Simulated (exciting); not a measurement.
Wanted: the native input for an exciting sodium run.

| Item | Value |
| --- | --- |
| Task | single point |
| Functional | PBE |
| Potentials or basis | all-electron LAPW+lo, shipped species files, valence relativity iora* |
| rgkmax | 7 |
| k mesh | 10 × 10 × 6 |
| Occupations | fermi-dirac, width 0.05 eV |
| Spin | no spin polarisation |
| gmaxvr (cutoff of density and potential) | 14 1/bohr |
| lmaxapw (and lmaxmat) | 10 |
| lmaxvr | 8 |
| nempty | 20 |
| Valence relativity | iora* |
| epsengy | 1e-06 Ha |
| epspot | 1e-06 Ha |
| maxscl | 80 |
| Muffin-tin radii | Ta 2.29, C 1.45 bohr |

The system is Ta2C.

```
Ta C
1.0
     3.10590    0.00000    0.00000
    -1.55295    2.68979    0.00000
     0.00000    0.00000    4.94640
Ta C
2 1
Direct
  0.66667 0.33333 0.74799
  0.33333 0.66667 0.25201
  0.00000 0.00000 0.00000
```

The input as run:

input.xml

```xml
<input>
  <title>Ta2C</title>
  <structure speciespath="./" tshift="false">
    <crystal scale="1">
      <basevect>5.869300370475 0.000000000000 0.000000000000</basevect>
      <basevect>-2.934650185238 5.082963223246 0.000000000000</basevect>
      <basevect>0.000000000000 0.000000000000 9.347341302849</basevect>
    </crystal>
    <species speciesfile="Ta.xml" rmt="2.29">
      <atom coord="0.666666666700 0.333333333300 0.747990000000"/>
      <atom coord="0.333333333300 0.666666666700 0.252010000000"/>
    </species>
    <species speciesfile="C.xml" rmt="1.45">
      <atom coord="0.000000000000 0.000000000000 0.000000000000"/>
    </species>
  </structure>
  <groundstate do="fromscratch" ngridk="10 10 6" rgkmax="7" gmaxvr="14" lmaxapw="10" lmaxmat="10" lmaxvr="8" xctype="GGA_PBE" stype="Fermi Dirac" swidth="0.00183747" nempty="20" ValenceRelativity="iora*" epsengy="1e-06" epspot="1e-06" maxscl="80" tforce="true" outputlevel="normal"/>
</input>
```

Potentials or basis: all-electron LAPW+lo, shipped species files, valence relativity iora*.

The run is started by

```console
$ OMP_NUM_THREADS=1 exciting_smp
```

It gave:

```
Largest force                                     : 0.203 eV/Å
Band gap on the k mesh                            : none (metal or under the smearing width)
All electrons inside the program's atomic spheres : Ta 70.16; C 4.33 (radii Ta 2.29, C 1.45 bohr)
```

Caveat: the log's total energy holds no entropy term; the free energy is that total less TS from the occupations.

Wall time 10 min on 1 thread of AMD EPYC 7R13 Processor (Zen 3), with other jobs on the host, peak memory 0.16 GiB.
